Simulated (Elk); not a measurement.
An Elk run on LiBi with settings drawn from a wide range, so not all are converged; totals and levels move with the basis, and no second program has checked them. The calculation used DFT, LDA (Perdew-Zunger), all-electron APW+lo, Dirac cores, scalar-relativistic bands in Elk 11.2.3 with local patches. Elk's input is in atomic units.

Command: `OMP_NUM_THREADS=1 elk` The run took about 33 s on 1 thread of a shared machine.

```
tasks
  0
  110
  115
  21
  33
  43
  53

xctype
  2

rgkmax
  6.5

gmaxvr
  18

lmaxapw
  8

lmaxo
  8

lmaxi
  4

nrmtscf
  1.5

nempty
  6

epspot
  1e-06

epsengy
  0.0001

maxscl
  100

swidth
  0.002

stype
  1

lradstp
  2

mixtype
  3

hmaxvr
  4

tforce
  .true.

sppath
  './'

avec
  6.23289032750 0.00000000000 0.00000000000
  0.00000000000 6.23289032750 0.00000000000
  0.00000000000 0.00000000000 8.10842819982

atoms
  2
  'Li.in'
  1
  0.500000000000 0.500000000000 0.500000000000   0.000 0.000 0.000
  'Bi.in'
  1
  0.000000000000 0.000000000000 0.000000000000   0.000 0.000 0.000

ngridk
  8 8 6

plot1d
  9 30
  0.0000000000 0.0000000000 0.0000000000
  0.0000000000 0.5000000000 0.0000000000
  0.5000000000 0.5000000000 0.0000000000
  0.0000000000 0.0000000000 0.0000000000
  0.0000000000 0.0000000000 0.5000000000
  0.0000000000 0.5000000000 0.5000000000
  0.5000000000 0.5000000000 0.5000000000
  0.0000000000 0.0000000000 0.5000000000
  0.0000000000 0.5000000000 0.0000000000

plot3d
  0 0 0
  1 0 0
  0 1 0
  0 0 1
  17 17 22
```

Muffin-tin radii in the species files: Li 1.62, Bi 2.52 bohr.

Structure from Materials Project entry mp-22902 (possibly hypothetical), not relaxed further. The listed cell was then made from it by scaling, straining or moving an atom.

Spin–orbit coupling is left out, though it moves levels of the heavy atoms by tenths of an eV or more.

**Question.** What does the run give?

**Answer.** It converged; total energy -21577.4976 Ha, charge error 0.0028 e; sphere charges Li1 2.05, Bi2 80.53 e; gap none; 15 SCF iterations.
